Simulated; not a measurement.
## Li$_{2}$MnSiO$_{4}$, several self-consistent solutions

```xyz
16
Lattice="6.3133 0.0000 0.0000 0.0000 5.3677 0.0000 0.0000 0.0000 4.9685" Properties=species:S:1:pos:R:3 pbc="T T T"
Li    4.7369    4.4616    4.9437
Li    4.7331    0.9061    2.4594
Li    1.5764    4.4616    4.9437
Li    1.5802    0.9061    2.4594
Mn    3.1566    1.7806    4.9526
Mn    0.0000    3.5871    2.4684
Si    0.0000    1.7225    4.8945
Si    3.1566    3.6452    2.4102
O     3.1566    3.6865    0.7796
O     0.0000    1.6812    3.2638
O     3.1566    2.0757    2.8837
O     0.0000    3.2920    0.3995
O     4.9793    0.9656    0.4864
O     4.4907    4.4021    2.9707
O     1.3340    0.9656    0.4864
O     1.8226    4.4021    2.9707
```

Computed with plane-wave PAW DFT: r2SCAN, 500 eV cutoff, 4×4×5 Γ-centred mesh, fermi-dirac occupations of width 0.050 eV. The atoms are fixed and numbered as listed; spin is collinear, without spin-orbit coupling.

The cycle has several fixed points for this cell. Moments (μB):

```tsv
state	Mn5	Mn6	other atoms together	size of the net moment a cell
A	4.05	4.05	0.38	10.00
B	4.05	-4.05	0.00	0.00
C	0.00	0.00	0.00	0.00
```

Site moments are taken in small spheres that don't touch (radius about 0.4 of the atom's shortest bond), so those of the magnetic atoms read low, and they needn't add up to the net moment. State C was run without spin polarisation.

Problem. What is the order in energy at zero smearing?

Solution. State B (antiparallel, compensated) comes first by a margin too small to trust; A (parallel moments) lies 0.3 meV above it, C (without moments) lies 531 meV above it, all counted an atom of the cell. The two lowest differ by only 2.8 meV for each atom with a column above, which mesh or functional could overturn.

Problem. Which states have a gap on the mesh, and what pressure does each exert on this cell?

Solution. A: gap 2.91 eV, -0.3 GPa; B: gap 3.20 eV, -0.3 GPa; C: no gap, -5.4 GPa (positive in compression). Moments take up room: without them the pressure is lower, so that state wants a smaller cell.

Problem. How much does the cell gain by forming moments?

Solution. 531 meV an atom of the cell, or 4245 meV for each Mn atom, against state C, which has none. A run without spin would miss this and give wrong energies and forces. That state isn't the paramagnet, which keeps its moments, so this is no ordering energy.

The cell is that of a Crystallography Open Database entry, unchanged.

Caveats: only orders that fit this cell and collinear spins were tried, so the true order may need a larger cell or canted moments; atoms and cell are not relaxed, and each state would relax in its own way; semilocal functionals without U often misplace the states of 3d oxides, halides and chalcogenides; the k mesh is coarse, so differences of a few meV are uncertain where a state is a metal; one start a pattern, so a lower state of the same pattern may exist.
